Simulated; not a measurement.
A 4-atom cell of GaAs (P6_3mc) from a materials database: a single-point calculation (HSE06). The cell was relaxed with r2SCAN and then strained (isotropic -3.29 % on every length), with the atoms relaxed again with r2SCAN; k points keep the names of the unstrained zone.

```yaml
crystal:
  lattice:
    - [3.8634764317, 0.0, 0.0]
    - [-1.9317382159, 3.3458687368, 0.0]
    - [0.0, 0.0, 6.3664513406]
  atoms:
    - { symbol: Ga, position: [0.3333333333, 0.6666666667, 1.0002657209] }
    - { symbol: Ga, position: [0.6666666667, 0.3333333333, 0.5002657209] }
    - { symbol: As, position: [0.3333333333, 0.6666666667, 0.3737342791] }
    - { symbol: As, position: [0.6666666667, 0.3333333333, 0.8737342791] }
kpoints:
  mp_grid: { grid: [6, 6, 4] }
  band_path:
    path:
      - [0.0, 0.0, 0.0]
      - [0.5, 0.0, 0.0]
      - [0.3333333333, 0.3333333333, 0.0]
      - [0.0, 0.0, 0.5]
      - [0.5, 0.0, 0.5]
      - [0.3333333333, 0.3333333333, 0.5]
    npoints: 1
hamiltonian:
  xc: hse06
scf:
  occupations: { method: fixed }
  n_extra_bands: 5
output:
  forces: true
  stress: true
  eigenvalues: true
```

In the abridged output below, numbers in square brackets stand for lines, or ends of lines, that were taken out.
```
Functional definition: HSE06
Crystal: 4 atoms, lattice volume = 82.297 Å³
Basis set: ecut = 420 eV, 1617 PW (Γ)
Bands: 33, of which v1, the nominal top of the filled ones, is band 28 counted from 1 (27 counted from 0)
Symmetry: 12 space group operations
Space group: P63mc (ITA 186)
k-points: 21 of 144 (time reversal used)
[warm-up without exact exchange]
SCF 1 stopped early in 3 iterations: F = -17279.242960 eV  dr2 = 2.90e-5
[exact exchange on]
Exchange kernel: α = 0.2500, screened, ω = 0.2079 Å⁻¹, Wigner–Seitz truncation, v(0) = 1046.6610 eV·Å³, q-mesh 6×6×4
preconditioner: auto → none  [insulator: Δε(μ)=1.655 eV  ℏωp=24.6 eV]
SCF 2 stopped early in 7 iterations: F = -17282.883387 eV  dr2 = 5.30e-7
hybrid outer 1: dexx = +2.053e-2 eV, tail = 1.30e-4 eV
SCF 3 converged in 6 iterations: F = -17282.883487 eV  dr2 = 2.47e-11
hybrid outer 2: dexx = +2.346e-6 eV, tail = 6.49e-8 eV, Δε = 3.06e-3 eV, ΔF = 1.69e-4 eV/Å
Free energy (F): -17282.883481 eV
Fermi energy:    9.238678 eV
--- Forces (eV/Å), atoms counted from 1 ---
[1]
--- Stress (GPa, compression-positive) ---
        9.923832       0.000000       0.000000
        0.000000       9.923832       0.000000
        0.000000       0.000000      10.106513
  P = ⅓ Tr σ = 9.9847 GPa (99.847 kbar)
--- Band table (eV; the first three rows and the last of 21) ---
  k-point 0: bands = […, 1.2652, 7.6784, 7.6784, 9.0000, 9.2387, 9.2387, 10.9502, 11.4598, 13.4725, 13.4725, …]
  k-point 1: bands = […, 2.2335, 7.0488, 7.8590, 7.8590, 8.9420, 8.9420, 11.1729, 12.4877, 13.7337, 13.7337, …]
  k-point 2: bands = […, 4.4097, 4.4097, 8.3468, 8.3468, 8.3468, 8.3468, 11.8132, 11.8132, 14.3950, 14.3950, …]
  k-point 20: bands = […, 1.4016, 1.4016, 4.4583, 4.4583, 7.0764, 7.0764, 12.1637, 12.1637, 14.6719, 14.6719, …]
```

Problem. Give the withheld lines. They hold the forces.

Solution.
```
[1]
  atom   1  Ga      0.00000      0.00000    -0.00681
  atom   2  Ga      0.00000      0.00000    -0.00681
  atom   3  As      0.00000      0.00000      0.00680
  atom   4  As      0.00000      0.00000      0.00680
```

bands.tsv, columns around the gap (it counts bands from 0):
```tsv
# k_distance	band_23	band_24	band_25	band_26	band_27	band_28	band_29	band_30	band_31
# fermi_ev = 9.238678
# [0, 0, 0] at k_distance = 0.000000
# [0.5, 0, 0] at k_distance = 0.938947
# [0.3333333333, 0.3333333333, 0] at k_distance = 1.481048
# [0, 0, 0.5] at k_distance = 2.672265
# [0.5, 0, 0.5] at k_distance = 3.611212
# [0.3333333333, 0.3333333333, 0.5] at k_distance = 4.153313
# levels_relative_to = fermi_ev
0.000	-1.560	-1.560	-0.239	0.000	0.000	1.712	2.221	4.234	4.234
0.939	-6.718	-5.067	-3.377	-3.018	-1.513	1.830	3.421	4.469	5.349
1.481	-7.181	-5.623	-3.808	-3.808	-3.519	2.476	6.344	6.344	7.794
2.672	-4.829	-0.892	-0.892	-0.892	-0.892	2.574	2.574	5.156	5.156
3.611	-7.900	-2.681	-2.681	-2.603	-2.603	2.015	2.015	3.509	3.509
4.153	-7.837	-4.780	-4.780	-2.162	-2.162	2.925	2.925	5.433	5.433
```
In order the rows are Γ, M, K, A, L, H.

With HSE06 the gap is 1.71 eV and direct, at Γ. The gap is the least over the mesh and the extra points. The mean pressure is +10.0 GPa (compression positive), so HSE06 would enlarge the cell's volume. The stress of a hybrid is loosely converged here.

Run as `dft run input.yaml --threads 4 --pin off --max-ram 4608MiB --backend cpu --events-out ev --progress --plain --runs-dir out`. It took 4.4 min on 4 threads of Intel(R) Xeon(R) Processor @ 2.50GHz (Skylake/Cascade Lake) (shared host), load about 0.9 per core; peak host memory 2.4 GiB.

Calculated for a static, non-magnetic cell.

The runs are scalar-relativistic, without spin-orbit coupling.

The meshes of the hybrids are coarse, so their gaps aren't converged to the digits shown.
